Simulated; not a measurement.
## Calculated electric field gradients for KC8

The cell is a Materials Project structure (computed, not necessarily an observed phase), taken as it stands.

Space group Fddd:1 (No. 70); a = 4.9558, b = 8.5821, c = 21.0638 Å.

| site | Wyckoff | site symmetry | x | y | z |
| --- | --- | --- | --- | --- | --- |
| K | 8b | 222 | 0.5000 | 0.5000 | 0.5000 |
| C3 | 32h | 1 | 0.7508 | 0.4168 | 0.3750 |
| C11 | 32h | 1 | 0.2507 | 0.4167 | 0.3738 |

One atom of each set is listed; the run and its k-mesh use a cell of 18 atoms with edges of 11.37, 10.82, 4.96 Å.

Level of theory: DFT, r2SCAN, plane waves and PAW, scalar-relativistic, 500 eV cutoff, Γ-centred 8×8×8 k-points, Fermi–Dirac smearing 0.05 eV.

Conventions: |V_zz| ≥ |V_yy| ≥ |V_xx|, η = (V_xx − V_yy)/V_zz, C_Q = eQV_zz/h.

⁴¹K: I = 3/2, Q = 73.40 mb. Quadrupole moments are those of Pyykkö's year-2017 table.

```json
{"site": "K", "atoms": "2", "first shell": "12 C at 3.00–3.02 Å", "V_xx, V_yy, V_zz (10²¹ V/m²)": "1.50, 1.60, -3.10", "η": "0.03", "C_Q (MHz)": "-5.50"}
{"site": "C3", "atoms": "8", "first shell": "3 C at 1.43–1.44 Å; also 2 K at 3.00 Å", "V_xx, V_yy, V_zz (10²¹ V/m²)": "-0.65, -0.78, 1.43", "η": "0.09", "C_Q (MHz)": "–"}
{"site": "C11", "atoms": "8", "first shell": "3 C at 1.43–1.44 Å; also 1 K at 3.02 Å", "V_xx, V_yy, V_zz (10²¹ V/m²)": "-0.75, -0.80, 1.55", "η": "0.04", "C_Q (MHz)": "–"}
```

At C3 and C11 V_zz stands upright on the plane through its three neighbours (within 2°) in each case.

C has no stable isotope with a ground-state quadrupole moment in the table, so no C_Q is given.

With no gap above 0.1 eV, as in a metal, the gradients converge slowly in k; expect changes of a tenth or more on a denser mesh.

The run took 1.8 min of wall time (1.8 min of CPU time) and 1.6 GiB at its peak, on 1 thread of Intel Xeon 6975P-C (Granite Rapids) (x86_64; 48 cores open to the job, memory cap 2.5 GiB, no GPU), a shared host with a load of 0.5 a core.
